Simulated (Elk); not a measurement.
An Elk run on Pb with settings drawn from a wide range, so not all are converged; totals and levels move with the basis, and no second program has checked them. Level of theory: DFT, PBE, all-electron APW+lo, Dirac cores, scalar-relativistic bands in Elk 11.2.3 with local patches. Elk's input is in atomic units.

Command: `OMP_NUM_THREADS=1 elk` The run took 18 s on 1 thread of Arm Neoverse V1 (shared host), peak memory 0.07 GiB.

```
tasks
  0
  110
  115

xctype
  20

rgkmax
  8

gmaxvr
  12

lmaxapw
  9

lmaxo
  8

lmaxi
  3

nrmtscf
  1

nempty
  6

epspot
  1e-06

epsengy
  0.0001

maxscl
  100

swidth
  0.002

stype
  3

lradstp
  4

mixtype
  3

hmaxvr
  4

nxlo
  2

tforce
  .false.

sppath
  './'

avec
  6.56035455676 0.00000000000 0.00000000000
  -3.28017727838 5.68143370398 0.00000000000
  0.00000000000 0.00000000000 11.33342374999

atoms
  1
  'Pb.in'
  2
  0.333333333333 0.666666666667 0.250000000000   0.000 0.000 0.000
  0.666666666667 0.333333333333 0.750000000000   0.000 0.000 0.000

ngridk
  9 9 5
```

Muffin-tin radii in the species files: Pb 2.80 bohr.

Structure from Materials Project entry mp-20745 (possibly hypothetical), not relaxed further.

Spin–orbit coupling is left out, though it moves levels of the heavy atoms by tenths of an eV or more.

INFO.OUT:

```
┌─────────────────────────┐
│ Elk code version 11.2.3 │
└─────────────────────────┘

All units are atomic (Hartree, Bohr, etc.)

┌─────────────────────────────────────────────────┐
│ Ground-state run starting from atomic densities │
└─────────────────────────────────────────────────┘

Lattice vectors :
   6.560354557       0.000000000       0.000000000
  -3.280177278       5.681433704       0.000000000
   0.000000000       0.000000000       11.33342375

Reciprocal lattice vectors :
  0.9577508735      0.5529577246      -0.000000000
   0.000000000       1.105915449       0.000000000
   0.000000000      -0.000000000      0.5543942807

Unit cell volume      :    422.4218576
Brillouin zone volume :   0.5872097028

Muffin-tin inner radius fraction :   0.1000000000E-01

Nuclei treated as point charges

Species : 1 (Pb)
 parameters loaded from : Pb.in
 name : lead
 nuclear charge    :   -82.00000000
 electronic charge :    82.00000000
 atomic mass :    377702.4943
 muffin-tin radius :    2.800000000
 number of radial points in muffin-tin :    697
 inner part over the whole radius :   0.9993555083E-02
 number on inner part of muffin-tin    :    501
 approximate nuclear radius :   0.1047603524E-03
 number of mesh points to nuclear radius :    263
 atomic positions (lattice), magnetic fields (Cartesian) :
  1 :   0.33333333  0.16666667  0.25000000    0.00000000  0.00000000  0.00000000
  2 :  -0.33333333 -0.16666667 -0.25000000    0.00000000  0.00000000  0.00000000

Total number of atoms per unit cell :    2
Total muffin-tin volume :    183.9046452
 ratio of muffin-tin to unit cell volume :   0.4353577871

Spin treatment :
 spin-unpolarised

Number of Bravais lattice symmetries :   24
Number of crystal symmetries         :   24
Crystal has inversion symmetry
Real symmetric eigensolver will be used

k-point grid :      9     9     5
k-point offset :    0.000000000       0.000000000       0.000000000
k-point set is reduced with full crystal symmetry group
Total number of k-points :       36

Muffin-tin radius times maximum |G+k| :    8.000000000
 using average radius
Maximum |G+k| for APW functions       :    2.857142857
Maximum (1/2)|G+k|²                   :    4.081632653
Maximum |G| for potential and density :    12.00000000
Constant for pseudocharge density :    8
 order of it for each species :   15
 order of it for pair densities of each species (exact exchange by exxq0 0: 17) :   13
Radial integration step length :    4

G-vector grid sizes :     27    27    45
Number of G-vectors :    12355

Maximum angular momentum used for
 APW functions            :    9
 outer part of muffin-tin :    8
 inner part of muffin-tin :    3

Total nuclear charge    :   -164.0000000
Total core charge       :    136.0000000
Total valence charge    :    28.00000000
Total excess charge     :    0.000000000
Total electronic charge :    164.0000000

Effective Wigner radius, rₛ :   0.8503635603

Number of empty states         :     12
Total number of valence states :     27
Total number of core states    :    136

Third-order local-orbitals added for an l without core states : T
Total number of local-orbitals :     62

Exchange-correlation functional :     20     0     0
 Perdew-Burke-Ernzerhof, Phys. Rev. Lett. 77, 3865 (1996)
 gradient requirement :    1
 generalised gradient approximation (GGA)

Smearing type :    3
 Fermi-Dirac
Smearing width :   0.2000000000E-02
Effective electronic temperature (K) :    631.5500496

Mixing type :    3
 Broyden mixing, J. Phys. A: Math. Gen. 17, L317 (1984)

Kohn-Sham potential initialised from atomic data

┌──────────────────────────────┐
│ Self-consistent loop started │
└──────────────────────────────┘

┌─────────────────┐
│ Loop number : 1 │
└─────────────────┘

Energies :
 Fermi                       :     0.93069984750381E-01
 sum of occupied eigenvalues :     -25908.553378791
 electron kinetic            :      48739.562361211
 core electron kinetic       :      48482.607952113
 Coulomb                     :     -89816.893964571
 Coulomb potential           :     -73614.030222958
 nuclear-nuclear             :     -3259.4890840904
 electron-nuclear            :     -99555.222822498
 Hartree                     :      12997.817942017
 Madelung                    :     -53009.878853092
 xc potential                :     -1034.0855170432
 exchange                    :     -770.46499707487
 correlation                 :     -10.103629084126
 electron entropic           :    -0.52623501358355E-03
 total energy                :     -41857.900755754

Density of states at Fermi energy :    43.42416208
 (states/Hartree/unit cell)

Estimated indirect band gap :   0.7031857086E-03
 from k-point 19 to k-point 11
Estimated direct band gap   :   0.2636027903E-01
 at k-point 35

Charges :
 core                        :    136.0000000
 valence                     :    28.00000000
 interstitial                :    3.493752329
 muffin-tins (core leakage)
  species : 1 (Pb)
   atom 1                    :    80.25312384     (  0.1218028596E-02)
   atom 2                    :    80.25312384     (  0.1218028596E-02)
 total in muffin-tins        :    160.5062477
 total calculated charge     :    163.9976565
 total charge                :    164.0000000
 error                       :   0.2343548149E-02

┌─────────────────┐
│ Loop number : 2 │
└─────────────────┘

Energies :
 Fermi                       :     0.94144065839714E-01
 sum of occupied eigenvalues :     -25908.438957324
 electron kinetic            :      48737.850119616
 core electron kinetic       :      48481.110114517
 Coulomb                     :     -89816.925606706
 Coulomb potential           :     -73613.959638496
 nuclear-nuclear             :     -3259.4890840904
 electron-nuclear            :     -99555.352711555
 Hartree                     :      12997.916188939
 Madelung                    :     -53009.945787458
 xc potential                :     -1032.3294384445
 exchange                    :     -770.46729968954
 correlation                 :     -10.103648731613
 electron entropic           :    -0.52655112028466E-03
 total energy                :     -41859.646962062

Density of states at Fermi energy :    43.44508284
 (states/Hartree/unit cell)

Estimated indirect band gap :   0.7102381366E-03
 from k-point 19 to k-point 11
Estimated direct band gap   :   0.2635413395E-01
 at k-point 35

Charges :
 core                        :    136.0000000
 valence                     :    28.00000000
 interstitial                :    3.492526849
 muffin-tins (core leakage)
  species : 1 (Pb)
   atom 1                    :    80.25373658     (  0.1217273260E-02)
   atom 2                    :    80.25373658     (  0.1217273260E-02)
 total in muffin-tins        :    160.5074732
 total calculated charge     :    163.9976568
 total charge                :    164.0000000
 error                       :   0.2343217881E-02

RMS change in Kohn-Sham potential (target) :   0.1260428426     (  0.1000000000E-05)
Absolute change in total energy (target)   :    1.746206308     (  0.1000000000E-03)

[... loops left out ...]

┌──────────────────┐
│ Loop number : 15 │
└──────────────────┘

Energies :
 Fermi                       :     0.21968543186936
 sum of occupied eigenvalues :     -25890.607183461
 electron kinetic            :      48740.367565166
 core electron kinetic       :      48481.000150222
 Coulomb                     :     -89817.023057304
 Coulomb potential           :     -73609.179651025
 nuclear-nuclear             :     -3259.4890840904
 electron-nuclear            :     -99559.947391789
 Hartree                     :      13002.413418575
 Madelung                    :     -53012.433231792
 xc potential                :     -1021.7950976024
 exchange                    :     -770.56385816715
 correlation                 :     -10.103938673798
 electron entropic           :    -0.55855422968275E-03
 total energy                :     -41857.323847533

Density of states at Fermi energy :    45.52629011
 (states/Hartree/unit cell)

Estimated indirect band gap :   0.9313293810E-03
 from k-point 24 to k-point 11
Estimated direct band gap   :   0.2586167212E-01
 at k-point 35

Charges :
 core                        :    136.0000000
 valence                     :    28.00000000
 interstitial                :    3.396426644
 muffin-tins (core leakage)
  species : 1 (Pb)
   atom 1                    :    80.30178668     (  0.1169193487E-02)
   atom 2                    :    80.30178668     (  0.1169193487E-02)
 total in muffin-tins        :    160.6035734
 total calculated charge     :    163.9976175
 total charge                :    164.0000000
 error                       :   0.2382507616E-02

RMS change in Kohn-Sham potential (target) :   0.8478195366E-08 (  0.1000000000E-05)
Absolute change in total energy (target)   :   0.3570718400E-04 (  0.1000000000E-03)

Convergence targets achieved

┌──────────────────┐
│ Loop number : 16 │
└──────────────────┘

Energies :
 Fermi                       :     0.21968543040655
 sum of occupied eigenvalues :     -25890.607183623
 electron kinetic            :      48740.367565019
 core electron kinetic       :      48481.000150228
 Coulomb                     :     -89817.023057274
 Coulomb potential           :     -73609.179650931
 nuclear-nuclear             :     -3259.4890840904
 electron-nuclear            :     -99559.947391695
 Hartree                     :      13002.413418511
 Madelung                    :     -53012.433231809
 xc potential                :     -1021.7950977118
 exchange                    :     -770.56385816652
 correlation                 :     -10.103938673794
 electron entropic           :    -0.55855422817948E-03
 total energy                :     -41857.323847649

Density of states at Fermi energy :    45.52628997
 (states/Hartree/unit cell)

Estimated indirect band gap :   0.9313297829E-03
 from k-point 24 to k-point 11
Estimated direct band gap   :   0.2586167223E-01
 at k-point 35

Charges :
 core                        :    136.0000000
 valence                     :    28.00000000
 interstitial                :    3.396426657
 muffin-tins (core leakage)
  species : 1 (Pb)
   atom 1                    :    80.30178667     (  0.1169193488E-02)
   atom 2                    :    80.30178667     (  0.1169193488E-02)
 total in muffin-tins        :    160.6035733
 total calculated charge     :    163.9976175
 total charge                :    164.0000000
 error                       :   0.2382507618E-02

┌──────────────────────────────┐
│ Self-consistent loop stopped │
└──────────────────────────────┘

Warning : core states of species 1 leak from the muffin-tin :   0.1169193488E-02

Wrote STATE.OUT
```

Elk prints its gap estimates for metals too, where they mean nothing.
